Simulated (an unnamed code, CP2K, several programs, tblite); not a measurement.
Energy against volume for CaZn2As2 (started from an entry of an open crystallographic database), at fixed shape and fractional coordinates, computed by several methods (PBE and r2SCAN, where shown, with plane waves in the unnamed code); the cell shown is that of r2SCAN. With free coordinates or axes held, a curve is too stiff, and on another method's shape its minimum isn't the method's own volume. The symmetry is P-3m1 (No. 164, trigonal); conventional cell a = 4.147 Å, c = 6.988 Å, 20.82 Å³ an atom. Ca has 6 As at 3.00 Å; Zn has 4 As at 2.51–2.59 Å; As has 4 Zn at 2.51–2.59 Å and 3 Ca at 3.00 Å. The values are computed, spin-unpolarised, and not measurements. Energies count from each curve's lowest point; fits are third-order Birch-Murnaghan.

```xyz
5
Lattice="4.1471 0.0000 0.0000 -2.0736 3.5915 0.0000 0.0000 0.0000 6.9877" Properties=species:S:1:pos:R:3 pbc="T T T"
Ca    0.0000    0.0000    0.0000
Zn    0.0000    2.3943    4.4075
Zn    2.0736    1.1972    2.5802
As    0.0000    2.3943    1.8136
As    2.0736    1.1972    5.1741
```

PBE/SZV (CP2K), on the shape of the cell shown:

| V (Å³/atom) | E (meV/atom) |
| --- | --- |
| 18.318 | 259.73 |
| 19.567 | 118.52 |
| 20.816 | 38.35 |
| 22.065 | 2.27 |
| 23.314 | 0.00 |

The lowest point is an end point, so the minimum isn't bracketed.

GFN2-xTB (tblite), on the shape of the cell shown, as a cluster of 90 atoms at the zone centre:
```
V (Å³/atom)  E (meV/atom)
     18.318         80.78
     19.567         38.33
     20.816         19.55
     22.065         17.13
     23.314          0.00
```
This method gives a far smaller gap than DFT in a full basis, or none.
The lowest point is an end point, so the minimum isn't bracketed.

PBE/DZVP (CP2K), on the shape of the cell shown:

| V (Å³/atom) | E (meV/atom) |
| --- | --- |
| 18.318 | 133.05 |
| 19.567 | 45.51 |
| 20.816 | 5.71 |
| 22.065 | 0.00 |
| 23.314 | 20.58 |

V₀ = 21.66 Å³ an atom and B₀ = 63 GPa.

light PBE (260 eV, its own mesh), on the shape of the cell shown:

| V (Å³/atom) | E (meV/atom) |
| --- | --- |
| 19.150 | 57.75 |
| 19.983 | 19.61 |
| 20.816 | 0.00 |
| 21.648 | 5.50 |
| 22.481 | 4.35 |
| 23.314 | 34.52 |

The points scatter about a smooth fit, as a low cutoff and a light mesh can make them, so no fit is quoted.

Q: PBE, on the shape of its own relaxed cell, gives

| V (Å³/atom) | E (meV/atom) |
| --- | --- |
| 20.070 | 16.37 |
| 20.710 | 3.86 |
| 21.351 | 0.00 |
| 21.991 | 3.46 |
| 22.632 | 13.18 |

What equilibrium volume and bulk modulus follow?

A: V₀ = 21.35 Å³ an atom and B₀ = 61 GPa.

The runs are scalar-relativistic, without spin-orbit coupling.

Wall times, where recorded: PBE single point in the unnamed code (11 runs, 5 atoms), 1.2 to 3.8 s each on 2 threads. They ran on Arm Neoverse V1. The times give a sense of scale. The hosts were shared with other jobs. The unnamed code was a development build.
